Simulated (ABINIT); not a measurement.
CeO:

```
CELL_PARAMETERS angstrom
0.00000 2.48314 2.48314
2.48314 0.00000 2.48314
2.48314 2.48314 0.00000
ATOMIC_POSITIONS crystal
Ce 0.00000 0.00000 0.00000
O 0.50000 0.50000 0.50000
```

The cell comes from a database or a generator and needn't be the stable form of this composition.

* Program: ABINIT 10.8.3 (patched build)
* Task: relaxation of cell and atoms
* Functional: revPBE
* Potentials or basis: JTH PAW PBE v2.0
* Cutoff: 626 eV
* k mesh: 7 × 7 × 7
* Occupations: fermi-dirac, width 0.05 eV
* Spin: collinear spin, ferromagnetic start
* Starting moments: [1.0, 0.0] μB

At the start: pressure 6.3 GPa; volume 15.31 Å³/atom.

Q: How do energy, volume and symmetry change on relaxing?

A: Over 5 steps the energy falls by 12.5 meV/atom and the volume is 15.97 Å³/atom (+4.3 %); space group Fm-3m (No. 225, to 0.05 Å); moment 0.00 μB per cell.

The path:
```
step  energy change (eV)  largest force (eV/Å)  pressure (GPa)  volume (Å³)
   1              0.0000                0.0000            6.34        30.62
   2             -0.0178                0.0000            3.28        31.22
   3             -0.0251                0.0000            0.18        31.90
   4             -0.0251                0.0000            0.01        31.94
   5             -0.0251                0.0000            0.00        31.94
```

Final structure:
```xyz
2
Lattice="0.0000 2.5183 2.5183 2.5183 0.0000 2.5183 2.5183 2.5183 0.0000" Properties=species:S:1:pos:R:3 pbc="T T T"
Ce    0.0000    0.0000    0.0000
O     2.5183    2.5183    2.5183
```

Caveat: the magnetic or orbital state may not be the lowest; small starting moments can end in a higher magnetic state in this program; the PAW data sets were made with another functional, which shifts forces and pressure a little; without U or exact exchange the f levels are misplaced, which can close gaps and shift moments and volumes.

Run time: the revPBE cell relaxation behind this (2 atoms in its input) took 5 min of wall time on one thread of Arm Neoverse V1. The command was `abinit run.abi > log 2>&1`. The host was shared with other jobs.
